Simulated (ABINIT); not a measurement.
# SnTe3 (P-1) in ABINIT: single point with PBE

Aim: the single point of SnTe3 with PBE.

Everything below comes from runs of ABINIT 10.8.3 (patched build). Logs are shortened: lines on timing, memory, paths and dates and some standing lists are left out, and cuts for length are marked. The log counts tension as positive stress, the text compression.

### Step 1. The cell of the first run

The typed cell holds 4 atoms: a = 5.476 Å, b = 5.401 Å, c = 5.508 Å, α = 60.85°, β = 59.04°, γ = 60.10°.

The cell comes from a database or a generator and needn't be the stable form of this composition.

### Step 2. Single point, PBE (cell strained at random)

Contents of run.abi:

```
# Pseudopotentials
pp_dirpath "./"
pseudos "Te.upf, Sn.upf"

# Structure
acell 3*1.0 Angstrom
rprim
     0.0176560000     3.9212710000     3.8219620000
     3.8031610000     0.0039800000     3.8356370000
     3.8283670000     3.9601530000    -0.0212270000
ntypat 2
znucl 52 50
natom 4
typat 1 1 1 2
xred
     0.5000000000     0.5000000000     0.5000000000
     0.7500000000     0.7500000000     0.7500000000
     0.2500000000     0.2500000000     0.2500000000
     0.0000000000     0.0000000000     0.0000000000
chkprim 0
chksymtnons 0
tolsym 1.0e-6

# Plane-wave basis
ecut 952.398519 eV

# k points
kptopt 1
ngkpt 4 4 4
nshiftk 1
shiftk 0.0 0.0 0.0

# Exchange and correlation
ixc 11

# Bands and occupations
nband 38
occopt 3
tsmear 0.05 eV

# SCF cycle
nstep 100
tolvrs 1.0e-10

# Output
iomode 3
prtwf 0
prtden 0
prteig 0
prtebands 0
```

Potentials or basis: PseudoDojo NC SR PBE v0.4.1 standard.

Command:

```sh
> abinit run.abi > log 2>&1
```

run.abo:

```text
.Version 10.8.3 of ABINIT
 Symmetries : space group P-1 (#  2); Bravais aP (primitive triclinic)
================================================================================
 Values of the parameters that define the memory need of the present run
     intxc =       0    ionmov =       0      iscf =       7    lmnmax =       6
     lnmax =       6     mgfft =      60  mpssoang =       3    mqgrid =    3001
     natom =       4  nloc_mem =       1    nspden =       1   nspinor =       1
    nsppol =       1      nsym =       2    n1xccc =    2501    ntypat =       2
    occopt =       3   xclevel =       2
       mpw =        7711          nfft =      216000          nkpt =          36
================================================================================
================================================================================

--------------------------------------------------------------------------------
------------- Echo of variables that govern the present computation ------------
--------------------------------------------------------------------------------
 -outvars: echo values of preprocessed input variables --------
            acell      1.8897261259E+00  1.8897261259E+00  1.8897261259E+00 Bohr
              amu      1.27600000E+02  1.18710000E+02
          chkprim           0
      chksymtnons           0
             ecut      3.50000000E+01 Hartree
              ixc          11
         kptrlatt        4    0    0      0    4    0      0    0    4
          kptrlen      4.08293936E+01
            natom           4
            nband          38
            ngfft          60      60      60
             nkpt          36
            nstep         100
             nsym           2
           ntypat           2
           occopt           3
           prtden           0
        prtebands           0
           prteig           0
            prtwf           0
            rprim      1.7656000000E-02  3.9212710000E+00  3.8219620000E+00
                       3.8031610000E+00  3.9800000000E-03  3.8356370000E+00
                       3.8283670000E+00  3.9601530000E+00 -2.1227000000E-02
          spgroup           2
           tolsym      1.00000000E-06
           tolvrs      1.00000000E-10
           tsmear      1.83746611E-03 Hartree
            typat      1  1  1  2
           xangst      3.8245920000E+00  3.9427020000E+00  3.8181860000E+00
                       5.7368880000E+00  5.9140530000E+00  5.7272790000E+00
                       1.9122960000E+00  1.9713510000E+00  1.9090930000E+00
                       0.0000000000E+00  0.0000000000E+00  0.0000000000E+00
            xcart      7.2274314233E+00  7.4506269761E+00  7.2153258378E+00
                       1.0841147135E+01  1.1175940464E+01  1.0822988757E+01
[... 137 lines left out ...]

 cartesian forces (hartree/bohr) at end:
    1     -0.00000000000000    -0.00000000000000    -0.00000000000000
    2     -0.00000714614994    -0.00012213186342     0.00019517846300
    3      0.00000714614994     0.00012213186342    -0.00019517846300
    4     -0.00000000000000    -0.00000000000000    -0.00000000000000
 frms,max,avg= 9.4040676E-05 1.9517846E-04   0.000E+00  0.000E+00  0.000E+00 h/b

 cartesian forces (eV/Angstrom) at end:
    1     -0.00000000000000    -0.00000000000000    -0.00000000000000
    2     -0.00036746980466    -0.00628027292602     0.01003648010121
    3      0.00036746980466     0.00628027292602    -0.01003648010121
    4     -0.00000000000000    -0.00000000000000    -0.00000000000000
 frms,max,avg= 4.8357660E-03 1.0036480E-02   0.000E+00  0.000E+00  0.000E+00 e/A
 length scales=  1.889726125908  1.889726125908  1.889726125908 bohr
              =  1.000000000000  1.000000000000  1.000000000000 angstroms
 Fermi (or HOMO) energy (hartree) =   0.22851   Average Vxc (hartree)=  -0.38985
 Eigenvalues (hartree) for nkpt=  36  k points:
 kpt#   1, nband= 38, wtk=  0.01563, kpt=  0.0000  0.0000  0.0000 (reduced coord)
  -1.15369   -1.15355   -1.15321   -1.15311   -1.15301   -1.13530   -1.13512   -1.13509
  -1.13505   -1.13496   -1.13495   -1.13489   -1.13486   -1.13472   -1.13469   -0.56796
  -0.56791   -0.56782   -0.56772   -0.56768   -0.26787   -0.14679   -0.12338    0.03162
   0.10280    0.10333    0.10508    0.10653    0.10718    0.10971    0.15622    0.16147
   0.16412    0.33780    0.34538    0.37213    0.37818    0.38057
      occupation numbers for kpt#   1
   2.00000    2.00000    2.00000    2.00000    2.00000    2.00000    2.00000    2.00000
   2.00000    2.00000    2.00000    2.00000    2.00000    2.00000    2.00000    2.00000
   2.00000    2.00000    2.00000    2.00000    2.00000    2.00000    2.00000    2.00000
   2.00000    2.00000    2.00000    2.00000    2.00000    2.00000    2.00000    2.00000
   2.00000    0.00000    0.00000    0.00000    0.00000    0.00000
 prteigrs : prtvol=0 or 1, do not print more k-points.

--- !EnergyTerms
iteration_state     : {dtset: 1, }
comment             : Components of total free energy in Hartree
kinetic             :  2.17950758951622E+02
hartree             :  8.72579752622501E+01
xc                  : -9.59039334603538E+01
Ewald energy        : -2.40021553031041E+02
psp_core            :  1.13974603610088E+01
local_psp           : -2.63133900947066E+02
non_local_psp       : -1.10905016029488E+02
internal            : -3.93358208893069E+02
'-kT*entropy'       : -1.42759506839073E-03
total_energy        : -3.93359636488137E+02
total_energy_eV     : -1.07038610020574E+04
band_energy         : -3.92741862229914E+01
...

 Cartesian components of stress tensor (hartree/bohr^3)
  sigma(1 1)= -1.74274483E-05  sigma(3 2)=  3.52534262E-06
  sigma(2 2)= -4.90349911E-06  sigma(3 1)=  2.30697318E-06
  sigma(3 3)= -1.16270549E-05  sigma(2 1)= -4.43070709E-06

-Cartesian components of stress tensor (GPa)         [Pressure=  3.3303E-01 GPa]
- sigma(1 1)= -5.12733230E-01  sigma(3 2)=  1.03719161E-01
- sigma(2 2)= -1.44265925E-01  sigma(3 1)=  6.78734943E-02
- sigma(3 3)= -3.42079766E-01  sigma(2 1)= -1.30355903E-01

== END DATASET(S) ==============================================================
================================================================================

 -outvars: echo values of variables after computation  --------
            acell      1.8897261259E+00  1.8897261259E+00  1.8897261259E+00 Bohr
           etotal     -3.9335963649E+02
            fcart     -0.0000000000E+00 -0.0000000000E+00 -0.0000000000E+00
                      -7.1461499401E-06 -1.2213186342E-04  1.9517846300E-04
                       7.1461499401E-06  1.2213186342E-04 -1.9517846300E-04
                      -0.0000000000E+00 -0.0000000000E+00 -0.0000000000E+00
            rprim      1.7656000000E-02  3.9212710000E+00  3.8219620000E+00
                       3.8031610000E+00  3.9800000000E-03  3.8356370000E+00
                       3.8283670000E+00  3.9601530000E+00 -2.1227000000E-02
           strten     -1.7427448268E-05 -4.9034991095E-06 -1.1627054933E-05
                       3.5253426205E-06  2.3069731811E-06 -4.4307070899E-06
           xangst      3.8245920000E+00  3.9427020000E+00  3.8181860000E+00
                       5.7368880000E+00  5.9140530000E+00  5.7272790000E+00
                       1.9122960000E+00  1.9713510000E+00  1.9090930000E+00
                       0.0000000000E+00  0.0000000000E+00  0.0000000000E+00
             xred      5.0000000000E-01  5.0000000000E-01  5.0000000000E-01
                       7.5000000000E-01  7.5000000000E-01  7.5000000000E-01
                       2.5000000000E-01  2.5000000000E-01  2.5000000000E-01
                       0.0000000000E+00  0.0000000000E+00  0.0000000000E+00
 Calculation completed.
```

It took 7 min on 1 thread of Arm Neoverse V2, shared host; peak memory 0.26 GiB.

What came out:

```
Free energy                                           : -10703.8610 eV
Pressure                                              : 0.3 GPa
Largest force                                         : 0.012 eV/Å
Band gap on the k mesh                                : none (metal or under the smearing width)
Valence electrons inside the program's atomic spheres : Te 11.87, 11.90; Sn 10.52
```

Forces in eV/Å, atoms in the order of the input:
```
Te   0.000  0.000  0.000
Te   0.000 -0.006  0.010
Te   0.000  0.006 -0.010
Sn   0.000  0.000  0.000
```
